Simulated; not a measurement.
**Relaxing HfOs**

These are results of DFT PBEsol, scalar-relativistic, plane waves, PAW, not measurements. Settings: 420 eV cutoff, 16×16×16 k-mesh, Gaussian smearing of 0.10 eV, no spin polarisation.

What was changed: biaxial strain in the a-b plane, c and atoms relaxed: -3.0 %.

Spin–orbit coupling is left out, which can shift energies with elements as heavy as these.

Command:

```bash
dft run input.yaml --threads 1 --pin off --max-ram 2560MiB --backend cpu --events-out ev --progress --plain --runs-dir out
```

Input:

```yaml
crystal:
  lattice:
    - [3.1274210209, 0.0, 0.0]
    - [0.0, 3.1274210209, 0.0]
    - [0.0, 0.0, 3.2821799993]
  atoms:
    - { symbol: Hf, position: [0.0, 0.0, 0.0] }
    - { symbol: Os, position: [0.5, 0.5, 0.5] }
basis:
  ecutwfc: 420
kpoints:
  mp_grid: { grid: [16, 16, 16] }
hamiltonian:
  xc: pbesol
scf:
  occupations: { method: gaussian, width: 0.1 }
output:
  forces: true
  stress: true
  eigenvalues: true
relax:
  adjacent_minimum: "off"
  f_tol: 0.008
  max_steps: 40
  cell: { stress_tol: 0.015, fix: [a, b, gamma] }
```

F is the free energy. Steps run on the plane waves of an earlier cell, but the last one, and at times one on the way, on a freshly chosen basis, so a repeated geometry can differ a little in energy. The held parts of the cell keep their stress, so P needn't end at zero.

Steps:

| step | F − F(1) (eV) | largest force component (eV/Å) | V (Å³/atom) | P (GPa) |
| --- | --- | --- | --- | --- |
| 1 | 0.0000 | 0.000 | 16.051 | 11.42 |
| 2 | 0.0033 | 0.000 | 16.285 | 7.53 |
| 3 | -0.0007 | 0.000 | 16.130 | 10.07 |
| 4 | -0.0007 | 0.000 | 16.123 | 10.19 |
| 5 | -0.0008 | 0.000 | 16.123 | 10.19 |

Relaxed structure:

```yaml
crystal:
  lattice:
    - [3.12742, 0.00000, 0.00000]
    - [0.00000, 3.12742, 0.00000]
    - [0.00000, 0.00000, 3.29684]
  atoms:
    - { symbol: Hf, position: [0.00000, 0.00000, 0.00000] }
    - { symbol: Os, position: [0.50000, 0.50000, 0.50000] }
```

Symmetry: P4/mmm, No. 123, tetragonal system. Conventional cell: a = 3.127 Å, b = 3.127 Å, c = 3.297 Å, α = 90.00°, β = 90.00°, γ = 90.00°. Around Hf (site symmetry 4/mmm) lie 8 Os at 2.76 Å and 4 Hf at 3.13 Å. Os (site symmetry 4/mmm) has 8 Hf at 2.76 Å and 4 Os at 3.13 Å as nearest neighbours.

The run converged. Time: 99 s on 1 thread of Arm Neoverse V1, on a shared host, peak memory 0.59 GiB.